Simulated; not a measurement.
**Relaxed lattice of Al₃Cu₂ against the functional**

Method: plane-wave DFT with PAW (420 eV, 500 eV for r²SCAN). Each run relaxes cell and atoms to zero pressure from this start:

```
Al Cu
1.0
     4.09195    0.00000    0.00000
    -2.04598    3.54373    0.00000
     0.00000    0.00000    4.99278
Al Cu
3 2
Direct
  0.00000 0.00000 0.00000
  0.33333 0.66667 0.34993
  0.66667 0.33333 0.65007
  0.33333 0.66667 0.83951
  0.66667 0.33333 0.16049
```

| Quantity | Value |
| --- | --- |
| Γ-centred k-mesh | 12×12×8 |
| occupation rule | Gaussian smearing, 0.1 eV |
| spin treatment | unpolarised |

Lengths are those of the conventional cell, space group P-3m1.

Task: Order by relaxed volume, smallest first.
A. LDA
B. r2SCAN
C. PBEsol
D. PBE

Result: A (14.05 Å³/atom), C (14.50 Å³/atom), B (14.54 Å³/atom), D (14.98 Å³/atom).

```tsv
functional	a (Å)	c (Å)	volume (Å³/atom)	gap on mesh (eV)
LDA	4.055	4.933	14.05	metal
PBEsol	4.099	4.982	14.50	metal
PBE	4.143	5.040	14.98	metal
r2SCAN	4.102	4.990	14.54	metal
```

Cost: 4 runs of about 2.9 core-minutes in all, on Intel Xeon 6975P-C (Granite Rapids) (shared hosts).